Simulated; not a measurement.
## Computed properties of VIr

```
CELL_PARAMETERS angstrom
2.74700 0.00000 0.00000
0.00000 2.74700 0.00000
0.00000 0.00000 3.63273
ATOMIC_POSITIONS crystal
V 0.50000 0.50000 0.50000
Ir 0.00000 0.00000 0.00000
```

Atom numbers follow the list: V1, Ir2.

Structure from Materials Project entry mp-1281 (possibly hypothetical), not relaxed further.

No spin–orbit coupling, which matters for the heavy atoms here.

Levels of theory: DFT, r2SCAN, all-electron LAPW, scalar-relativistic; DFT, r2SCAN, PAW with the program's default frozen-core files, scalar-relativistic.

For LAPW: a Γ-centred 13×13×10 k mesh, Fermi–Dirac smearing of 0.05 eV, basis error target 0.5 meV/atom, no spin polarisation. PAW takes a cutoff of 500 eV at this cell (files made with PBE, cores remade for this functional). The runs share mesh, smearing and spin set-up. Values come from LAPW unless marked.

- Pressure at this cell: -1.16 GPa
- Band gap: none: bands cross the Fermi level, a metal
- Stress xx, yy, zz (compression positive): -1.41, -1.41, -0.68 GPa
- Density of states at the Fermi level (0.2 eV bin): 2.06 states/eV per cell
- Löwdin charges (with 0.35 e of the cell spilling out of the atomic basis, so their sizes and signs hang on that basis): V1 0.27, Ir2 0.08 e
- Bader charges (from the PAW run): V1 +1.19, Ir2 -1.19 e
- Volume per atom: 13.71 Å³

Time and hardware: of two timed runs behind this (inputs of 2 atoms), the shorter took 33 s of wall time and the longer 87 s, on one thread of Arm Neoverse V1. Launch command: `dft run input.yaml --threads 1 --pin off --max-ram 2048MiB --backend cpu --events-out ev --progress --plain --runs-dir out`. The hosts were shared, and the program was a development build.
